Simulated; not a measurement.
**LiRhF₆, a database entry at a rescaled volume**

```yaml
crystal:
  lattice:
    - [2.49640, 1.44130, 4.49495]
    - [-2.49640, 1.44130, 4.49495]
    - [0.00000, -2.88259, 4.49495]
  atoms:
    - { symbol: Li, position: [0.50000, 0.50000, 0.50000] }
    - { symbol: Rh, position: [0.00000, 0.00000, 0.00000] }
    - { symbol: F, position: [0.23520, 0.89020, 0.63610] }
    - { symbol: F, position: [0.63610, 0.23520, 0.89020] }
    - { symbol: F, position: [0.89020, 0.63610, 0.23520] }
    - { symbol: F, position: [0.76480, 0.10980, 0.36390] }
    - { symbol: F, position: [0.36390, 0.76480, 0.10980] }
    - { symbol: F, position: [0.10980, 0.36390, 0.76480] }
```

The numbers come from plane-wave PAW DFT: PBE, no spin polarisation, 420 eV, 6×6×6 Γ-centred k points, fermi-dirac occupations (width 0.1 eV). Nothing was relaxed.

(1) What do density and ELF say about some of the short contacts?

(2) What is the formation energy?

(3) Is there a gap?

(4) What does the stress say?

(5) Give the Bader charges.

Origin: a database entry at a rescaled volume. Caveats: many states at the Fermi level without spin polarisation, so a magnetic state may lie lower; the Fermi level lies in a narrow band between gaps, which spin or distortion may split.

Results:

(1) Rh–F at 1.84 Å: least valence density 1.07 e/Å³ and ELF 0.21 there. Li–F at 2.02 Å: least valence density 0.12 e/Å³ and ELF 0.02 there. Both are smooth PAW fields, read partly inside the augmentation spheres.

(2) -1.79 eV an atom against the elements' usual phases (free molecules for gases, crystals otherwise, with no correction for O₂ or N₂), so it is bound against them; other compounds may still compete. Relaxing would lower it.

(3) It is a metal, with about 12 states/eV a cell as the mean within 0.25 eV of the Fermi level, mostly Rh d (51 %) and F p (48 %).

(4) The pressure is 8.2 GPa (compression positive), so with the atoms held at these fractions the cell would first expand; the forces are large, so a full relaxation may end otherwise.

(5) Bader charges in e: Li +0.92, Rh +2.19, F -0.52. In the mean Rh gives up most and F takes most.

The run behind this (8 atoms in its input) took 74 s of wall time on one thread (processor not recorded). The program was a development build.
